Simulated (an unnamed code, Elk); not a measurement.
Y: levels along high-symmetry lines

```xyz
1
Lattice="0.0000 2.4850 2.4850 2.4850 0.0000 2.4850 2.4850 2.4850 0.0000" Properties=species:S:1:pos:R:3 pbc="T T T"
Y     0.0000    0.0000    0.0000
```

The cell is COD entry 1534898, as deposited and not checked against the literature; nothing was relaxed.

All numbers below come from Elk 11.2.3 with local patches, DFT, PBE, all-electron APW+lo, Dirac cores, scalar-relativistic bands.

Settings: a Γ-centred 11×11×11 k mesh, Fermi–Dirac smearing of 0.0272 eV, R·Kmax = 8 on the mean sphere radius, lmax = 10, no spin polarisation; the unnamed code's LAPW agrees with Elk's plain run of this crystal in finding no gap (where the two part, Elk's levels and gaps are left out).

Points in fractions of the reciprocal vectors of this cell: Γ (0, 0, 0), X (0.5, 0, 0.5), U (0.625, 0.25, 0.625), K (0.375, 0.375, 0.75), L (0.5, 0.5, 0.5), W (0.5, 0.25, 0.75). The path joins them by straight lines in the order Γ–X–U–K–Γ–L–W–X; legs that retrace an earlier one aren't tabulated. Energies are in eV from the Fermi level.

(1) Metal or insulator at this level of theory?

(2) Tabulate bands 2 to 8, counted from the lowest band of the run, along the path.

Results:

(1) No gap opens: metallic or semimetallic.

(2) 
| k (1/Å) | point | band 2 | band 3 | band 4 | band 5 | band 6 | band 7 | band 8 |
| --- | --- | --- | --- | --- | --- | --- | --- | --- |
| 0.00 | Γ | -22.16 | -22.16 | -22.16 | -4.81 | 1.84 | 1.84 | 1.84 |
| 0.12 |  | -22.18 | -22.17 | -22.17 | -4.73 | 1.74 | 1.89 | 1.89 |
| 0.24 |  | -22.23 | -22.19 | -22.19 | -4.49 | 1.46 | 2.03 | 2.03 |
| 0.36 |  | -22.30 | -22.21 | -22.21 | -4.11 | 1.06 | 2.26 | 2.26 |
| 0.48 |  | -22.38 | -22.24 | -22.24 | -3.63 | 0.64 | 2.46 | 2.58 |
| 0.60 |  | -22.48 | -22.28 | -22.28 | -3.08 | 0.22 | 1.94 | 3.00 |
| 0.72 |  | -22.58 | -22.31 | -22.31 | -2.55 | -0.16 | 1.57 | 3.49 |
| 0.84 |  | -22.66 | -22.35 | -22.35 | -2.14 | -0.48 | 1.46 | 4.08 |
| 0.96 |  | -22.73 | -22.38 | -22.38 | -1.93 | -0.72 | 1.65 | 4.72 |
| 1.08 |  | -22.78 | -22.40 | -22.40 | -1.88 | -0.89 | 2.01 | 5.40 |
| 1.20 |  | -22.81 | -22.41 | -22.41 | -1.89 | -0.98 | 2.29 | 5.59 |
| 1.26 | X | -22.81 | -22.41 | -22.41 | -1.89 | -0.99 | 2.33 | 5.60 |
| 1.32 |  | -22.81 | -22.41 | -22.41 | -1.87 | -0.98 | 2.30 | 5.54 |
| 1.43 |  | -22.79 | -22.44 | -22.40 | -1.76 | -0.89 | 2.08 | 5.12 |
| 1.54 |  | -22.76 | -22.48 | -22.39 | -1.55 | -0.75 | 1.73 | 4.57 |
| 1.66 |  | -22.72 | -22.53 | -22.37 | -1.25 | -0.58 | 1.34 | 4.04 |
| 1.71 | U | -22.70 | -22.56 | -22.36 | -1.09 | -0.52 | 1.16 | 3.79 |
| 1.77 |  | -22.69 | -22.57 | -22.35 | -1.03 | -0.49 | 1.09 | 3.67 |
| 1.89 |  | -22.68 | -22.57 | -22.36 | -0.86 | -0.39 | 0.84 | 3.31 |
| 2.01 |  | -22.67 | -22.57 | -22.37 | -0.70 | -0.25 | 0.56 | 3.02 |
| 2.13 |  | -22.67 | -22.56 | -22.37 | -0.66 | -0.19 | 0.46 | 2.96 |
| 2.25 |  | -22.67 | -22.57 | -22.37 | -0.77 | -0.33 | 0.69 | 3.14 |
| 2.37 |  | -22.68 | -22.57 | -22.36 | -0.95 | -0.45 | 0.98 | 3.50 |
| 2.49 | K | -22.70 | -22.56 | -22.36 | -1.09 | -0.52 | 1.16 | 3.79 |
| 2.61 |  | -22.64 | -22.62 | -22.33 | -0.69 | -0.49 | 0.81 | 3.33 |
| 2.73 |  | -22.66 | -22.57 | -22.30 | -0.74 | -0.21 | 0.54 | 2.99 |
| 2.85 |  | -22.67 | -22.50 | -22.27 | -1.18 | 0.27 | 0.38 | 2.77 |
| 2.97 |  | -22.65 | -22.43 | -22.25 | -1.76 | 0.33 | 0.78 | 2.68 |
| 3.09 |  | -22.60 | -22.36 | -22.22 | -2.39 | 0.40 | 1.27 | 2.72 |
| 3.22 |  | -22.52 | -22.30 | -22.20 | -3.02 | 0.57 | 1.70 | 2.76 |
| 3.34 |  | -22.43 | -22.25 | -22.19 | -3.60 | 0.84 | 1.99 | 2.44 |
| 3.46 |  | -22.33 | -22.22 | -22.18 | -4.10 | 1.16 | 2.07 | 2.19 |
| 3.58 |  | -22.24 | -22.19 | -22.17 | -4.48 | 1.49 | 2.00 | 2.00 |
| 3.70 |  | -22.19 | -22.17 | -22.17 | -4.73 | 1.75 | 1.88 | 1.89 |
| 3.83 | Γ | -22.16 | -22.16 | -22.16 | -4.81 | 1.84 | 1.84 | 1.84 |
| 3.94 |  | -22.18 | -22.17 | -22.17 | -4.73 | 1.76 | 1.88 | 1.88 |
| 4.06 |  | -22.24 | -22.17 | -22.17 | -4.52 | 1.53 | 1.98 | 1.98 |
| 4.17 |  | -22.33 | -22.18 | -22.18 | -4.18 | 1.23 | 2.09 | 2.09 |
| 4.29 |  | -22.43 | -22.20 | -22.20 | -3.74 | 0.93 | 2.14 | 2.14 |
| 4.40 |  | -22.55 | -22.21 | -22.21 | -3.26 | 0.68 | 2.09 | 2.09 |
| 4.52 |  | -22.66 | -22.23 | -22.23 | -2.78 | 0.54 | 1.97 | 1.97 |
| 4.63 |  | -22.75 | -22.24 | -22.24 | -2.40 | 0.54 | 1.83 | 1.83 |
| 4.75 |  | -22.82 | -22.25 | -22.25 | -2.16 | 0.65 | 1.73 | 1.73 |
| 4.86 |  | -22.85 | -22.25 | -22.25 | -2.06 | 0.76 | 1.67 | 1.67 |
| 4.92 | L | -22.86 | -22.25 | -22.25 | -2.04 | 0.78 | 1.66 | 1.66 |
| 4.98 |  | -22.85 | -22.26 | -22.25 | -2.02 | 0.75 | 1.64 | 1.68 |
| 5.10 |  | -22.84 | -22.29 | -22.26 | -1.86 | 0.56 | 1.51 | 1.82 |
| 5.22 |  | -22.81 | -22.35 | -22.28 | -1.57 | 0.26 | 1.27 | 2.08 |
| 5.34 |  | -22.77 | -22.42 | -22.30 | -1.16 | -0.08 | 0.98 | 2.45 |
| 5.46 |  | -22.72 | -22.49 | -22.33 | -0.70 | -0.39 | 0.70 | 2.81 |
| 5.58 |  | -22.67 | -22.56 | -22.37 | -0.63 | -0.24 | 0.47 | 2.95 |
| 5.70 |  | -22.63 | -22.60 | -22.40 | -0.78 | 0.13 | 0.33 | 2.85 |
| 5.82 | W | -22.61 | -22.61 | -22.42 | -0.84 | 0.28 | 0.28 | 2.77 |
| 5.93 |  | -22.67 | -22.56 | -22.42 | -0.96 | -0.12 | 0.72 | 2.99 |
| 6.04 |  | -22.72 | -22.50 | -22.42 | -1.23 | -0.45 | 1.19 | 3.56 |
| 6.16 |  | -22.76 | -22.46 | -22.41 | -1.52 | -0.71 | 1.66 | 4.31 |
| 6.27 |  | -22.79 | -22.43 | -22.41 | -1.75 | -0.88 | 2.06 | 5.04 |
| 6.39 |  | -22.81 | -22.41 | -22.41 | -1.87 | -0.97 | 2.30 | 5.53 |
| 6.45 | X | -22.81 | -22.41 | -22.41 | -1.89 | -0.99 | 2.33 | 5.60 |

Wall-clock: unnamed code, 5 s on one thread (processor not recorded). Time covers all that its run computed. Some hosts were shared, and the unnamed code was a development build.
